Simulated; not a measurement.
# WO2: the cost of one run

Computed with an electronic-structure code (DFT PBE, scalar-relativistic, plane waves, PAW, unless a step's input says otherwise).

4 further runs of the same task are left out: 4 set aside as unsound or not needed.

## Step 1: Starting point

It takes space group P4_2/mnm (No. 136, tetragonal). Conventional cell: a = 4.997 Å, b = 4.997 Å, c = 2.700 Å, α = 90.00°, β = 90.00°, γ = 90.00°. Around W (site symmetry mmm) lie 6 O at 1.98 to 2.06 Å. O (site symmetry m2m) has 3 W at 1.98 to 2.06 Å in its first shell of neighbours.

Coordinates:

```xyz
6
Lattice="4.9967 0.0000 0.0000 0.0000 4.9967 0.0000 0.0000 0.0000 2.7000" Properties=species:S:1:pos:R:3 pbc="T T T"
W     0.0000    0.0000    0.0000
W     2.4983    2.4983    1.3500
O     1.4013    1.4013    0.0000
O     1.0970    3.8996    1.3500
O     3.5954    3.5954    0.0000
O     3.8996    1.0970    1.3500
```

It is the result of an earlier relaxation at this level (volume 11.24 Å³/atom; gap on the mesh: none (metal)).

## Step 2: Next: the [001] wire, 27 host atoms a period

The wire is cut from the relaxed crystal, periodic along c with vacuum across. Atoms and period relax; energies count from the bulk, -3840.1037 eV an atom.

The cell holds 9 W, 18 O: a = 21.200 Å, b = 21.500 Å, c = 2.700 Å, α = 90.00°, β = 90.00°, γ = 90.00°.

## Step 3: Relaxing it

Pressure and volume refer to the whole cell with its vacuum; only the period along c may change.

Contents of input.yaml:

```yaml
crystal:
  lattice:
    - [21.2, 0.0, 0.0]
    - [0.0, 21.5, 0.0]
    - [0.0, 0.0, 2.7000042466]
  atoms:
    - { symbol: W, position: [0.2643082193, 0.5, 0.0] }
    - { symbol: W, position: [0.5, 0.2675969418, 0.0] }
    - { symbol: W, position: [0.5, 0.5, 0.0] }
    - { symbol: W, position: [0.5, 0.7324030582, 0.0] }
    - { symbol: W, position: [0.7356917807, 0.5, 0.0] }
    - { symbol: W, position: [0.3821541096, 0.3837984709, 0.5] }
    - { symbol: W, position: [0.3821541096, 0.6162015291, 0.5] }
    - { symbol: W, position: [0.6178458904, 0.3837984709, 0.5] }
    - { symbol: W, position: [0.6178458904, 0.6162015291, 0.5] }
    - { symbol: O, position: [0.3304071202, 0.3327735324, 0.0] }
    - { symbol: O, position: [0.3304071202, 0.5651765906, 0.0] }
    - { symbol: O, position: [0.5660989009, 0.3327735324, 0.0] }
    - { symbol: O, position: [0.5660989009, 0.5651765906, 0.0] }
    - { symbol: O, position: [0.3160552088, 0.4489750615, 0.5] }
    - { symbol: O, position: [0.5517469895, 0.2165720033, 0.5] }
    - { symbol: O, position: [0.5517469895, 0.4489750615, 0.5] }
    - { symbol: O, position: [0.5517469895, 0.6813781197, 0.5] }
    - { symbol: O, position: [0.7874387702, 0.4489750615, 0.5] }
    - { symbol: O, position: [0.4339010991, 0.4348234094, 0.0] }
    - { symbol: O, position: [0.4339010991, 0.6672264676, 0.0] }
    - { symbol: O, position: [0.6695928798, 0.4348234094, 0.0] }
    - { symbol: O, position: [0.6695928798, 0.6672264676, 0.0] }
    - { symbol: O, position: [0.2125612298, 0.5510249385, 0.5] }
    - { symbol: O, position: [0.4482530105, 0.3186218803, 0.5] }
    - { symbol: O, position: [0.4482530105, 0.5510249385, 0.5] }
    - { symbol: O, position: [0.4482530105, 0.7834279967, 0.5] }
    - { symbol: O, position: [0.6839447912, 0.5510249385, 0.5] }
basis:
  ecutwfc: 420
kpoints:
  mp_grid: { grid: [1, 1, 20] }
hamiltonian:
  xc: pbe
scf:
  occupations: { method: gaussian, width: 0.05 }
output:
  forces: true
  stress: true
  eigenvalues: true
  populations: true
  write_density: true
  write_potential: true
  elf: true
  volumetric_format: npy
relax:
  adjacent_minimum: "off"
  f_tol: 0.02
  max_steps: 45
  cell: { fix: [a, b, alpha, beta, gamma], stress_tol: 0.03 }
```

Launch:

```sh
dft run input.yaml --threads 4 --pin off --max-ram 11264MiB --backend cpu --events-out ev --progress --plain --runs-dir out
```

Q: Estimate wall time and peak memory on 4 threads of AMD EPYC 9R45 (Zen 5), shared host.

About 5.2 min, with a peak of 4.4 GiB.
